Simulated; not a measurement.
# NbRu (P4/mmm): a series of runs, part 2 of 2

Earlier steps stand in the parts before.

**3. Band structure, LDA**

input.yaml

```yaml
crystal:
  lattice:
    - [3.0, 0.0, 0.0]
    - [0.0, 3.0, 0.0]
    - [0.0, 0.0, 3.38]
  atoms:
    - { symbol: Ru, position: [0.5, 0.5, 0.5] }
    - { symbol: Nb, position: [0.0, 0.0, 0.0] }
kpoints:
  mp_grid: { grid: [9, 9, 8] }
  band_path:
    path:
      - [0.0, 0.0, 0.0]
      - [0.0, 0.5, 0.0]
      - [0.5, 0.5, 0.0]
      - [0.0, 0.0, 0.0]
      - [0.0, 0.0, 0.5]
      - [0.0, 0.5, 0.5]
      - [0.5, 0.5, 0.5]
      - [0.0, 0.0, 0.5]
    npoints: 6
scf:
  occupations: { method: fermi_dirac, width: 0.05 }
hamiltonian:
  xc: lda
  pseudopotentials: { kind: all_electron, lapw: { basis_error: 0.001 } }
output:
  forces: true
  stress: true
  eigenvalues: true
```

Potentials or basis: all-electron LAPW, scalar-relativistic.

The run is started by

```
$ dft run input.yaml --threads 1 --pin off --max-ram 3072MiB --backend cpu --events-out ev --progress --plain --runs-dir out
```

The program printed:

```text
Warning: RAYON_NUM_THREADS=1 ignored (pool sized by the plan → 1); use --threads N
LAPW: plane waves up to 8.190 Å⁻¹, error target 1.0e-3 eV per atom; small_component_spin mean_spin; Nb in spheres of 1.329 Å, 29 of its electrons in bands, Dirac shells []; Ru in spheres of 1.383 Å, 26 of its electrons in bands, Dirac shells [] (how accurate: hamiltonian.pseudopotentials.lapw.basis_error, Limitations)
Engine: dft, x86_64-unknown-linux-gnu
Pseudopotentials: kind: all_electron
Pseudopotential: Ru, LAPW, valence charge 26, lapw/all_electron/scalar/gaussian/Ru, Koelling and Harmon's equation, gaussian nucleus
Pseudopotential: Nb, LAPW, valence charge 29, lapw/all_electron/scalar/gaussian/Nb, Koelling and Harmon's equation, gaussian nucleus
Functional definition: SPW92
  exchange = slater_x
  correlation = pw_c
Crystal: 2 atoms, lattice volume = 30.420 Å³
Basis set: ecut = 255.55045102873487 eV, 277 PW (Γ), exchange–correlation at level 2
Bands: 33, of which v1, the nominal top of the filled ones, is band 28 counted from 1 (27 counted from 0)
Symmetry: 16 space group operations
Space group: P4/mmm (ITA 123), of the structure as read, at distance tolerance 3.1e-5 Å
k-points: 75 of 648
Non-local potential: Ru, projectors of the file, none
Non-local potential: Nb, projectors of the file, none
Initial density: superposition of atomic densities (chi_scale 0.1, normalization cell, long waves kept (reshape's long-wave potential 0.00 eV rms))
Initial wavefunctions: plane waves of lowest kinetic energy (no species holds an atomic orbital)
Functional: x = slater, c = lda
iter 1 solved again at ethr=1.57e-3 eV; its pass at ethr=1.00e-1 eV (dr2=8.63e-1 eV) is discarded
SCF iter   1: F=—  HF=-227012.601821 eV  |F-HF|=—  |Δ(HF+E_count)|=         —  Δρ=5.36e-2  dr2=8.64e-1  ethr=1.57e-3  ⟨swp⟩=2.1  Hψ=15432  notcnv=0
preconditioner: auto → Kerker (q_TF=auto, 3.011 Å⁻¹)  [metal: Δε(μ)=0.017 eV  Ē_g=6.628 eV  σ=0.050 eV  W_gap=0.08  n_scr=18 (ndim 8)  ℏωp=24.3 eV  f_vac=0.000  D(μ)=2.65/eV (n_scr^D=28)]
SCF iter   2: F=—  HF=-227011.631301 eV  |F-HF|=—  |Δ(HF+E_count)|=   9.71e-1  Δρ=4.13e-2  dr2=9.69e-1  ethr=1.57e-3  ⟨swp⟩=2.0  Hψ=7582  notcnv=0
SCF iter   3: F=—  HF=-227011.787839 eV  |F-HF|=—  |Δ(HF+E_count)|=   1.57e-1  Δρ=4.11e-2  dr2=7.73e-1  ethr=1.57e-3  ⟨swp⟩=2.0  Hψ=6835  notcnv=0  recentre
SCF iter   4: F=—  HF=-227011.440228 eV  |F-HF|=—  |Δ(HF+E_count)|=   3.48e-1  Δρ=1.55e-2  dr2=1.23e-1  ethr=1.41e-3  ⟨swp⟩=2.0  Hψ=6828  notcnv=0
iter 5 solved again at ethr=4.67e-6 eV; its pass at ethr=2.24e-4 eV (dr2=2.57e-3 eV) is discarded
SCF iter   5: F=—  HF=-227011.426095 eV  |F-HF|=—  |Δ(HF+E_count)|=         —  Δρ=3.39e-3  dr2=2.57e-3  ethr=4.67e-6  ⟨swp⟩=2.0  Hψ=12550  notcnv=0
the basis was enlarged: its passes take 285.2 KiB over the memory plan, 1 of 1 planned eigensolver slots
SCF iter   6: F=—  HF=-227011.425780 eV  |F-HF|=—  |Δ(HF+E_count)|=   3.15e-4  Δρ=1.33e-3  dr2=6.62e-4  ethr=4.67e-6  ⟨swp⟩=2.0  Hψ=7434  notcnv=0
SCF iter   7: F=—  HF=-227011.425682 eV  |F-HF|=—  |Δ(HF+E_count)|=   9.77e-5  Δρ=6.76e-4  dr2=2.27e-4  ethr=1.20e-6  ⟨swp⟩=2.0  Hψ=7434  notcnv=0
SCF iter   8: F=—  HF=-227011.425657 eV  |F-HF|=—  |Δ(HF+E_count)|=   2.58e-5  Δρ=2.69e-4  dr2=3.77e-5  ethr=4.13e-7  ⟨swp⟩=2.0  Hψ=7434  notcnv=0
SCF iter   9: F=—  HF=-227011.425651 eV  |F-HF|=—  |Δ(HF+E_count)|=   5.96e-6  Δρ=3.02e-5  dr2=3.65e-7  ethr=6.86e-8  ⟨swp⟩=2.0  Hψ=7434  notcnv=0
SCF iter  10: F=-227011.425651 eV  HF=-227011.425651 eV  |F-HF|=1.87e-8  |Δ(HF+E_count)|=   5.38e-8  Δρ=1.08e-5  dr2=4.66e-8  ethr=6.63e-10  ⟨swp⟩=2.0  Hψ=7434  notcnv=0
SCF 1 converged in 10 iterations: F = -227011.425651 eV  dr2 = 4.66e-8
NSCF: frozen V_eff on 43 k-points
SCF converged after 10 iterations
Free energy (F): -227011.425651 eV
Harris-Foulkes:  -227011.425651 eV  (|F-HF|=1.87e-8)
Internal energy: -227011.400137 eV  (E = F + TS)
E sigma→0 (E₀):  -227011.412894 eV
Entropy (-TS):   -0.025514 eV (-12.757 meV/atom)
Fermi energy:    23.680596 eV
--- Per-component energies (eV) ---
  E_band       = -6124.658782
  E_kinetic    = 235446.524045
  E_xc         = -6649.547228
  E_electrostatic = -455808.376954  (all electrons and nuclei)
  E_smearing   = -0.025514  (= −TS)
  E_closure    = 0.000000  (closes the sum)
  E_atoms      = -226989.113989  (free atoms, spherical and without spin; not in F)
  Σ components = -227011.425651   (vs F -227011.425651, Δ=0.00e0)
  Basis errors (estimates in eV, not in F): energy 2.5e-4 per atom: plane waves 2.1e-4 (1.1e-4 summed), levels above the bands 3.3e-80, relativity 6.1e-9, radial functions 4.1e-5, core shells 1.0e-6; eigenvalues (radial functions only) 2.1e-6; not estimated: angular momenta, meshes, grids; target (lapw.basis_error) 1.0e-3; muffin-tin radii Nb 1.329 Å, Ru 1.383 Å
--- Forces (eV/Å), atoms counted from 1 ---
  atom   1  Ru     0.00000000     0.00000000     0.00000000
  atom   2  Nb    -0.00000000    -0.00000000     0.00000000
  max |Σ_I F_I| component: 1.48e-31 eV/Å
--- Stress (GPa, compression-positive) ---
        0.206537       0.000000       0.000000
        0.000000       0.206537       0.000000
        0.000000       0.000000      -1.532405
  P = ⅓ Tr σ = -0.3731 GPa (-3.731 kbar)
--- Band table (eV; the first three rows and the last of 75) ---
  k-point 0: bands = ["-319.2432", "-319.2432", "-319.2418", "-246.0965", "-246.0726", "-246.0558", "-246.0558", "-246.0249", "-169.5059", "-169.5022", "-169.4965", "-169.4910", "-169.4910", "-48.9972", "-31.4376", "-19.1052", "-18.9891", "-18.9891", "-7.4589", "-7.2614", "-7.2614", "16.1727", "17.7419", "18.0090", "21.3088", "21.3088", "22.3366", "23.9240", "25.3977", "27.5255", "27.7430", "27.7430", "30.6212"]
  k-point 1: bands = ["-319.2432", "-319.2432", "-319.2418", "-246.0965", "-246.0726", "-246.0558", "-246.0558", "-246.0249", "-169.5059", "-169.5022", "-169.4965", "-169.4910", "-169.4910", "-48.9967", "-31.4369", "-19.1086", "-18.9877", "-18.9877", "-7.4983", "-7.2633", "-7.2633", "16.4716", "17.9634", "18.1543", "21.3714", "21.3714", "22.4200", "23.5787", "25.3451", "27.0858", "27.0858", "27.3546", "29.8461"]
  k-point 2: bands = ["-319.2432", "-319.2432", "-319.2418", "-246.0965", "-246.0726", "-246.0558", "-246.0558", "-246.0249", "-169.5059", "-169.5022", "-169.4965", "-169.4910", "-169.4910", "-48.9954", "-31.4353", "-19.1168", "-18.9841", "-18.9841", "-7.5922", "-7.2681", "-7.2681", "17.2977", "18.5393", "18.5779", "21.5632", "21.5632", "22.6437", "22.7127", "25.0799", "25.8460", "25.8460", "26.9269", "28.2701"]
  k-point 74: bands = ["-319.2432", "-319.2432", "-319.2418", "-246.0965", "-246.0726", "-246.0558", "-246.0558", "-246.0249", "-169.5059", "-169.5022", "-169.4965", "-169.4910", "-169.4910", "-48.9646", "-31.3046", "-19.1507", "-19.1494", "-19.1115", "-7.8183", "-7.8148", "-7.5820", "19.9838", "20.1255", "20.5249", "20.8259", "21.0571", "21.1298", "23.3524", "24.2984", "26.7952", "27.8642", "31.7805", "33.2655"]
```

bands.tsv:

```text
# k_distance	band_0	band_1	band_2	band_3	band_4	band_5	band_6	band_7	band_8	band_9	band_10	band_11	band_12	band_13	band_14	band_15	band_16	band_17	band_18	band_19	band_20	band_21	band_22	band_23	band_24	band_25	band_26	band_27	band_28	band_29	band_30	band_31	band_32
[... 55 lines left out ...]
8.080177	-342.923751	-342.923751	-342.922369	-269.777120	-269.753186	-269.736420	-269.736420	-269.705496	-193.186510	-193.182832	-193.177140	-193.171586	-193.171586	-72.674219	-55.113720	-42.808894	-42.659770	-42.659770	-31.403174	-30.955462	-30.955462	-4.548027	-4.350196	-3.967648	-2.653592	-1.640377	-1.640377	-0.637811	0.168798	0.618175	0.618175	2.574692	2.985494
```

It took 64 s on 1 thread of Intel Xeon at 2.50GHz (Skylake/Cascade Lake), shared host; peak memory 0.44 GiB.

What came out:

```yaml
Free_energy: -227011.4257 eV
Pressure: -0.4 GPa
Band_gap_along_the_path: none (metal or under the smearing width)
```

Stress tensor (GPa, compression positive):
```
 0.21  0.00  0.00
 0.00  0.21  0.00
 0.00  0.00 -1.53
```

Levels at the corners of the path, in eV from the Fermi level:
| point | band 25 | band 26 | band 27 | band 28 | band 29 | band 30 | band 31 | band 32 |
| --- | --- | --- | --- | --- | --- | --- | --- | --- |
| Γ | -2.37 | -2.37 | -1.34 | 0.24 | 1.72 | 3.84 | 4.06 | 4.06 |
| X | -2.51 | -2.14 | -1.83 | -1.12 | -0.93 | 0.24 | 1.97 | 2.15 |
| M | -4.68 | 0.53 | 1.29 | 2.17 | 2.17 | 2.88 | 4.41 | 4.42 |
| Γ | -2.37 | -2.37 | -1.34 | 0.24 | 1.72 | 3.84 | 4.06 | 4.06 |
| Z | -2.65 | -1.64 | -1.64 | -0.64 | 0.17 | 0.62 | 0.62 | 2.57 |
| R | -3.41 | -0.91 | 0.75 | 0.77 | 1.19 | 1.36 | 3.69 | 4.00 |
| A | -3.15 | -2.54 | -2.54 | -0.29 | 0.56 | 3.20 | 4.48 | 7.89 |
| Z | -2.65 | -1.64 | -1.64 | -0.64 | 0.17 | 0.62 | 0.62 | 2.57 |

**4. Band structure, PBEsol**

input.yaml, as its differences from that of step 3:

```diff
@@ -24,3 +24,3 @@
 hamiltonian:
-  xc: lda
+  xc: pbesol
   pseudopotentials: { kind: all_electron, lapw: { basis_error: 0.001 } }
```

Potentials or basis: all-electron LAPW, scalar-relativistic.

The run is started by

```
$ dft run input.yaml --threads 1 --pin off --max-ram 3072MiB --backend cpu --events-out ev --progress --plain --runs-dir out
```

The program printed:

```text
Warning: RAYON_NUM_THREADS=1 ignored (pool sized by the plan → 1); use --threads N
LAPW: plane waves up to 8.199 Å⁻¹, error target 1.0e-3 eV per atom; small_component_spin mean_spin; Nb in spheres of 1.330 Å, 29 of its electrons in bands, Dirac shells []; Ru in spheres of 1.383 Å, 26 of its electrons in bands, Dirac shells [] (how accurate: hamiltonian.pseudopotentials.lapw.basis_error, Limitations)
[... 2 set-up lines as earlier in the session ...]
[... 57 lines left out ...]
  P = ⅓ Tr σ = 4.6141 GPa (46.141 kbar)
--- Band table (eV; the first three rows and the last of 75) ---
  k-point 0: bands = ["-319.3597", "-319.3597", "-319.3583", "-245.8278", "-245.8035", "-245.7881", "-245.7881", "-245.7576", "-169.2291", "-169.2257", "-169.2201", "-169.2148", "-169.2148", "-48.9401", "-31.3304", "-19.0068", "-18.8926", "-18.8926", "-7.3264", "-7.1287", "-7.1287", "16.3054", "17.8812", "18.1537", "21.4628", "21.4628", "22.4904", "24.0849", "25.5610", "27.6898", "27.8971", "27.8971", "30.7559"]
  k-point 1: bands = ["-319.3597", "-319.3597", "-319.3583", "-245.8278", "-245.8035", "-245.7881", "-245.7881", "-245.7576", "-169.2291", "-169.2257", "-169.2201", "-169.2148", "-169.2148", "-48.9396", "-31.3298", "-19.0103", "-18.8912", "-18.8912", "-7.3657", "-7.1306", "-7.1306", "16.6040", "18.1025", "18.2994", "21.5246", "21.5246", "22.5733", "23.7377", "25.5083", "27.2396", "27.2396", "27.5199", "29.9875"]
  k-point 2: bands = ["-319.3597", "-319.3597", "-319.3583", "-245.8278", "-245.8035", "-245.7881", "-245.7881", "-245.7576", "-169.2291", "-169.2257", "-169.2201", "-169.2148", "-169.2148", "-48.9383", "-31.3282", "-19.0186", "-18.8877", "-18.8877", "-7.4596", "-7.1353", "-7.1353", "17.4290", "18.6772", "18.7241", "21.7142", "21.7142", "22.7952", "22.8674", "25.2414", "26.0006", "26.0006", "27.0949", "28.4255"]
  k-point 74: bands = ["-319.3597", "-319.3597", "-319.3583", "-245.8278", "-245.8035", "-245.7881", "-245.7881", "-245.7576", "-169.2291", "-169.2257", "-169.2201", "-169.2149", "-169.2149", "-48.9077", "-31.1977", "-19.0535", "-19.0523", "-19.0133", "-7.6851", "-7.6816", "-7.4492", "20.1192", "20.2653", "20.6614", "20.9589", "21.1971", "21.2674", "23.5123", "24.4616", "26.9764", "28.0314", "32.0048", "33.3935"]
```

Wall time 84 s (1 thread of Intel Xeon at 2.50GHz (Skylake/Cascade Lake), shared host); peak memory 0.44 GiB.

What came out:

```yaml
Free_energy: -227122.2619 eV
Pressure: 4.6 GPa
Band_gap_along_the_path: none (metal or under the smearing width)
```

Stress tensor (GPa, compression positive):
```
5.32 0.00 0.00
0.00 5.32 0.00
0.00 0.00 3.20
```

Levels at the corners of the path, in eV from the Fermi level:
```
point  band 25  band 26  band 27  band 28  band 29  band 30  band 31  band 32
    Γ    -2.37    -2.37    -1.34     0.25     1.73     3.86     4.06     4.06
    X    -2.52    -2.15    -1.84    -1.12    -0.93     0.25     1.98     2.16
    M    -4.68     0.54     1.31     2.13     2.13     2.89     4.42     4.42
    Γ    -2.37    -2.37    -1.34     0.25     1.73     3.86     4.06     4.06
    Z    -2.66    -1.65    -1.65    -0.64     0.17     0.62     0.62     2.59
    R    -3.41    -0.91     0.76     0.78     1.14     1.31     3.71     4.00
    A    -3.16    -2.56    -2.56    -0.29     0.57     3.22     4.49     7.97
    Z    -2.66    -1.65    -1.65    -0.64     0.17     0.62     0.62     2.59
```

**5. Summary**

| level | pressure (GPa) |
| --- | --- |
| PBE | 12.9 |
| LDA | -0.4 |
| PBEsol | 4.6 |

Alike in all rows: task band structure; potentials or basis all-electron LAPW, scalar-relativistic; no spin polarisation; cell as given; k mesh 9 × 9 × 8; cutoff (eV) 256; smearing fermi-dirac 0.05 eV; basis error allowed 0.001 eV/atom.

The pressure there spans -0.4 GPa (LDA) to 12.9 GPa (PBE); a positive pressure means that this level wants a larger cell, a negative one a smaller.

Compare energies only between runs with the same functional and basis.
